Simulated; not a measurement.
# How much do the gradients of KAlH4 depend on the method?

Cell: a computed structure from the Materials Project (it need not be an observed phase), its atoms then relaxed with PBE in this cell.

Space group Pnma (No. 62); a = 8.7681, b = 5.7201, c = 7.2713 Å.

```csv
site,Wyckoff,site symmetry,x,y,z
K,4c,.m.,0.8242,0.7500,0.8352
Al,4c,.m.,0.5703,0.2500,0.8206
H9,8d,1,0.9201,0.9799,0.1876
H17,4c,.m.,0.7178,0.2500,0.9570
H21,4c,.m.,0.0900,0.7500,0.4333
```

One atom of each set is listed.

First run. All values are calculated (DFT, PBE, plane waves and PAW, scalar-relativistic, 420 eV cutoff, Γ-centred 3×5×4 k-points, Fermi–Dirac smearing 0.02 eV), not measured.

```csv
site,V_zz (10²¹ V/m²),η
K,-0.60,0.64
Al,-0.38,0.66
H9,0.85,0.04
H17,0.87,0.03
H21,0.99,0.00
```

Second run. The same atoms and settings, except that the functional is LDA.

Problem. What does the second run give?

Solution. 

```csv
site,V_zz,η,change of V_zz
K,-0.54,0.62,+0.06
Al,-0.38,0.64,0.00
H9,0.84,0.04,-0.01
H17,0.86,0.03,-0.01
H21,0.98,0.00,-0.01
```

The largest change of V_zz is on K, from -0.60 to -0.54. In per cent, |V_zz| changes by -9 on K, -1 on H (all sites that start above 0.5).

Of two timed runs behind this (inputs of 24 atoms), the shorter took 3.6 s of wall time and the longer 7.5 s, on 4 threads of Intel Xeon 6975P-C (Granite Rapids). Launch command: `dft run input.yaml --threads 4 --pin off --max-ram 8192MiB --backend cpu --events-out ev --progress --plain --runs-dir out`. The hosts were shared, and the program was a development build.
